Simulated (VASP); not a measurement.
Crystal: Na3BrO.

```xyz
5
Lattice="4.5331 0.0000 0.0000 0.0000 4.5331 0.0000 0.0000 0.0000 4.5331" Properties=species:S:1:pos:R:3 pbc="T T T"
Na    0.0000    2.2666    2.2666
Na    2.2666    0.0000    2.2666
Na    2.2666    2.2666    0.0000
Br    0.0000    0.0000    0.0000
O     2.2666    2.2666    2.2666
```

The cell comes from a database or a generator and needn't be the stable form of this composition.

| Item | Value |
| --- | --- |
| Program | VASP 6.6.1 |
| Task | relaxation of cell and atoms |
| Functional | PBE |
| Potentials or basis | VASP PAW PBE potentials, release 64 (Na_pv, Br, O) |
| Cutoff | 600 eV |
| k mesh | 6 × 6 × 6 |
| Occupations | gaussian, width 0.02 eV |
| Spin | no spin polarisation |

At the start: pressure 1.8 GPa; volume 18.63 Å³/atom.

Question: Where does the relaxation end?

Answer: Over 4 steps the energy falls by 5.0 meV/atom and the volume is 19.62 Å³/atom (+5.3 %); space group Pm-3m (No. 221, to 0.05 Å).

The path:
```
step  energy change (eV)  largest force (eV/Å)  pressure (GPa)  volume (Å³)
   1              0.0000                0.0000            1.75        93.15
   2             -0.0208                0.0000            0.71        95.92
   3             -0.0242                0.0000           -0.27        98.93
   4             -0.0251                0.0000           -0.03        98.08
```

Final structure:
```xyz
5
Lattice="4.6118 0.0000 0.0000 0.0000 4.6118 0.0000 0.0000 0.0000 4.6118" Properties=species:S:1:pos:R:3 pbc="T T T"
Na    0.0000    2.3059    2.3059
Na    2.3059    0.0000    2.3059
Na    2.3059    2.3059    0.0000
Br    0.0000    0.0000    0.0000
O     2.3059    2.3059    2.3059
```

The PBE cell relaxation behind this (5 atoms in its input) took 38 s (wall time) on one MPI rank of Intel Xeon 6975P-C (Granite Rapids). The command was `mpirun -np 1 vasp_std > vasp.out`. The host was shared with other jobs, which can slow a run.
